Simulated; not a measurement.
## InRh under changes of volume

One of the cells (16.323 Å³/atom); the others are scaled copies at fixed shape and fractional positions:

```
In Rh
1.0
     3.19600    0.00000    0.00000
     0.00000    3.19600    0.00000
     0.00000    0.00000    3.19600
In Rh
1 1
Direct
  0.50000 0.50000 0.50000
  0.00000 0.00000 0.00000
```

```yaml
Program: an electronic-structure code
Functional: LDA
Potentials_or_basis: all-electron LAPW, scalar-relativistic
Cutoff: 263 eV (chosen from the basis error)
Basis_error_allowed: 0.001 eV/atom
k_mesh: 8 × 8 × 8
Occupations: fermi-dirac, width 0.05 eV
Spin: no spin polarisation
```

```csv
volume (Å³/atom),energy over the lowest point (meV/atom),pressure (GPa)
15.343,7.24,5.8
15.670,0.00,1.4
15.996,1.14,-2.4
16.323,9.65,-5.8
16.649,24.63,-8.8
16.976,?,?
17.302,70.96,-13.7
```

Question: What does the run at 16.976 Å³/atom give?

Answer: Energy over the lowest point 45.28 meV/atom; pressure -11.4 GPa.

Worked out: A Birch-Murnaghan fit of order 3 (a polynomial in V^(-2/3)) to the other rows has its minimum at 15.78 Å³/atom with B0 = V·E''(V) = 190 GPa and B' = 5.2. It gives 45.33 meV/atom at 16.976 Å³/atom, against the run's 45.28, and -dE/dV = -11.4 GPa, against -11.4.

Energies are extrapolated to zero smearing.

Run times: 7 timed runs behind this (LDA single point; inputs of 2 atoms) took 10 to 18 s of wall time each (median 14 s), on one thread of Intel Xeon at 2.7 GHz. Launch command: `dft run input.yaml --threads 1 --pin off --max-ram 3072MiB --backend cpu --events-out ev --progress --plain --runs-dir out`. The hosts were shared with other jobs. The program was a development build.
